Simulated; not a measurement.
**Sr2NiWO6 (I4/m): energies of magnetic orders**

One table from this session's results is given with a row withheld; the runs are named, their logs left out.

Method: DFT PBE+U (U_eff = 6.2 eV on Ni 3d), scalar-relativistic, plane waves, PAW.

## The starting structure

It takes space group I4/m (No. 87, tetragonal). The conventional cell has a = 5.611 Å, b = 5.611 Å, c = 8.061 Å, α = 90.00°, β = 90.00°, γ = 90.00°. Around Sr (site symmetry -4) lie 8 O at 2.60 to 2.81 Å. Ni (site symmetry 4/m) is surrounded by 6 O at 2.09 to 2.10 Å. W (site symmetry 4/m) is surrounded by 6 O at 1.93 Å. Around O (site symmetry m) lie 1 W at 1.93 Å and 1 Ni at 2.09 Å and 2 Sr at 2.60 Å. O (site symmetry 4) is surrounded by 1 W at 1.93 Å and 1 Ni at 2.10 Å.

Coordinates:

```xyz
10
Lattice="-2.8056 2.8056 4.0305 2.8056 -2.8056 4.0305 2.8056 2.8056 -4.0305" Properties=species:S:1:pos:R:3 pbc="T T T"
Sr    0.0000    2.8056    2.0152
Sr    2.8056    0.0000    2.0152
Ni    0.0000    0.0000    0.0000
W     0.0000    0.0000    4.0305
O     1.6983    1.2240    0.0000
O     1.5816   -1.1073    4.0305
O     1.1073    1.5816    4.0305
O     1.2240    3.9128    0.0000
O     0.0000    0.0000    2.0972
O     0.0000    0.0000    5.9638
```

This cell comes from an earlier session at PBE+U (U_eff = 6.2 eV on Ni 3d): 12.690 Å³/atom at 0.01 GPa, on a 4×4×4 mesh.

Set-up of the first run:

File input.yaml:

```yaml
crystal:
  lattice:
    - [2.8055709258, -2.8055709258, -4.030496961]
    - [2.8055709258, 2.8055709258, -4.030496961]
    - [5.6111418516, 0.0, 8.0609939219]
  atoms:
    - { symbol: Sr, position: [-0.625, 0.375, 0.125] }
    - { symbol: Sr, position: [0.125, 0.125, 0.375] }
    - { symbol: Ni, position: [0.0, 0.0, 0.0], spin: 2.0 }
    - { symbol: W, position: [-0.25, -0.25, 0.25] }
    - { symbol: O, position: [-0.0668011382, 0.3694657448, 0.1513323033] }
    - { symbol: O, position: [0.0882686726, -0.3064021141, 0.3909332793] }
    - { symbol: O, position: [-0.4331988618, 0.1305342552, 0.3486676967] }
    - { symbol: O, position: [-0.5882686726, 0.8064021141, 0.1090667207] }
    - { symbol: O, position: [-0.1300801619, -0.1300801619, 0.1300801619] }
    - { symbol: O, position: [-0.3699198381, -0.3699198381, 0.3699198381] }
    - { symbol: Sr, position: [-0.125, 0.875, 0.625] }
    - { symbol: Sr, position: [0.625, 0.625, 0.875] }
    - { symbol: Ni, position: [0.5, 0.5, 0.5], spin: -2.0 }
    - { symbol: W, position: [0.25, 0.25, 0.75] }
    - { symbol: O, position: [0.4331988618, 0.8694657448, 0.6513323033] }
    - { symbol: O, position: [0.5882686726, 0.1935978859, 0.8909332793] }
    - { symbol: O, position: [0.0668011382, 0.6305342552, 0.8486676967] }
    - { symbol: O, position: [-0.0882686726, 1.3064021141, 0.6090667207] }
    - { symbol: O, position: [0.3699198381, 0.3699198381, 0.6300801619] }
    - { symbol: O, position: [0.1300801619, 0.1300801619, 0.8699198381] }
basis:
  ecutwfc: 420
  ecutrho_ratio: 4
kpoints:
  mp_grid: { grid: [3, 3, 2] }
hamiltonian:
  xc: pbe
  hubbard: { sites: [{ species: Ni, l: d, u_eff: 6.2 }] }
scf:
  occupations: { method: gaussian, width: 0.05 }
output:
  forces: true
  stress: true
  eigenvalues: true
  populations: true
  hubbard: { sites: [{ species: Ni, l: d }] }
magnetization:
  spin_polarized: true
```

Started as:

```sh
$ dft run input.yaml --threads 8 --pin off --max-ram 22528MiB --backend cpu --events-out ev --progress --plain --runs-dir out
```

Among the steps run: Coarse mesh, to find the state of the open shells; Antiferromagnetic, propagation vector (1/2, 0, 1/2); Antiferromagnetic, propagation vector (1, 1, 1); Antiferromagnetic, propagation vector (1/2, 1/2, 0).

One table of the session follows, with a row left open; its other results are not shown here.

It belongs to the step «The orders side by side». 

```
                                              order  above the lowest (meV/atom)  gap on the mesh (eV)
                                      ferromagnetic                          1.0                  2.95
antiferromagnetic, propagation vector (1/2, 0, 1/2)                          0.0                  3.28
    antiferromagnetic, propagation vector (1, 1, 1)                            ?                     ?
antiferromagnetic, propagation vector (1/2, 1/2, 0)                          1.1                  3.10
```

Estimate the missing values for antiferromagnetic, propagation vector (1, 1, 1).

The run gave: above the lowest (meV/atom): 1.1; gap on the mesh (eV): 3.00.

Limits of these values: Only these orders were tried, at zero temperature; the one found in experiment may not be among them. Warnings in the runs' records: stability check not made.

Wall times, where recorded: PBE+U single point (6 runs, 20 atoms), 4.4 to 12 s each; PBE+U fixed-volume relaxation (10 atoms), 5.6 s; PBE+U cell relaxation (20 atoms), 22 s. They ran on 8 threads of Intel Xeon 6975P-C (Granite Rapids). Each time covers all that its run computed. The hosts were shared, so the times are rough. The program was a development build.
